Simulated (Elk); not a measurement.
# How settings move the results for VIr

```
V Ir
1.0
     2.74700    0.00000    0.00000
     0.00000    2.74700    0.00000
     0.00000    0.00000    3.63273
V Ir
1 1
Direct
  0.50000 0.50000 0.50000
  0.00000 0.00000 0.00000
```

Atoms are numbered in the order listed.

The cell is the one relaxed in the Materials Project (mp-1281), not relaxed further here; entries there can be hypothetical.

Spin–orbit coupling is left out, though it moves levels of the heavy atoms by tenths of an eV or more.

Sphere radii of the base run: V 2.05, Ir 2.39 bohr.

Level of theory: DFT, PBE, all-electron APW+lo, Dirac cores, scalar-relativistic bands in Elk 11.2.3 with local patches.

Numerical set-up: a Γ-centred 12×12×9 k mesh, Fermi–Dirac smearing of 0.0816 eV, R·Kmax = 8 on the mean sphere radius, lmax = 10, no spin polarisation; no run of a second program bears this one out, and levels, gaps and moments can depend on Elk's basis and start. One setting is then changed at a time.

```tsv
relativity and nucleus	free energy less the base's (meV/atom)	Vzz Ir2 (10²¹ V/m²)	V1 1s below the Fermi level (eV)	charge in the sphere of V1 (e)	loops	basis size at Γ
as above (base)	0.0	11.62	5357.91	20.769	19	191
speed of light scaled by 5	13844679	9.81	5320.93	20.810	18	191
speed of light scaled by 1.5	8559390	10.58	5336.39	20.792	19	191
```

Cost: 3 timed runs behind this (inputs of 2 atoms) took 48 s to 1.9 min of wall time each, on one thread of Intel Xeon 6975P-C (Granite Rapids), where recorded. Some hosts were shared with other jobs.
